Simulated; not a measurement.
AlRh:

```
Rh Al
1.0
     2.97732    0.00000    0.00000
     0.00000    2.97732    0.00000
     0.00000    0.00000    2.97732
Rh Al
1 1
Direct
  0.50000 0.50000 0.50000
  0.00000 0.00000 0.00000
```

The cell comes from a database or a generator and needn't be the stable form of this composition.

* Program: an electronic-structure code
* Task: relaxation of cell and atoms
* Functional: RPBE
* Dispersion: D4
* Potentials or basis: built-in PAW
* Cutoff: 420 eV (not typed: the program's choice for these potentials)
* k mesh: 9 × 9 × 9
* Occupations: fermi-dirac, width 0.05 eV
* Spin: no spin polarisation

At the start: volume 13.20 Å³/atom.

Question: How do energy, volume and symmetry change on relaxing?

Answer: It ends after 4 steps and the volume is 12.86 Å³/atom (-2.5 %); space group Pm-3m (No. 221, to 0.05 Å).

Step by step:
| step | energy change (eV) | largest force (eV/Å) | volume (Å³) |
| --- | --- | --- | --- |
| 1 | 0.0000 | 0.0000 | 26.39 |
| 2 | -0.0116 | 0.0000 | 25.62 |
| 3 | -0.0119 | 0.0000 | 25.73 |
| 4 | -0.0114 | 0.0000 | 25.73 |

Final structure:
```yaml
crystal:
  lattice:
    - [2.95215, 0.00000, 0.00000]
    - [0.00000, 2.95215, 0.00000]
    - [0.00000, 0.00000, 2.95215]
  atoms:
    - { symbol: Rh, position: [0.50000, 0.50000, 0.50000] }
    - { symbol: Al, position: [0.00000, 0.00000, 0.00000] }
```

Caveat: the plane-wave basis is chosen anew once the cell has moved, so the energies of steps on either side of that aren't comparable; pairwise dispersion overbinds metals, which lowers pressure and volume; the PAW data sets come from PBE, with cores solved anew for the run's functional, which leaves a small shift of forces and pressure.

The RPBE+D4 cell relaxation behind this (2 atoms in its input) took 3.1 s of wall time on 2 threads of Arm Neoverse V1, with a peak memory of 0.28 GiB. Command: `dft run input.yaml --threads 2 --pin off --max-ram 5632MiB --backend cpu --events-out ev --progress --plain --runs-dir out`. The host was shared with other jobs. The program was a development build.
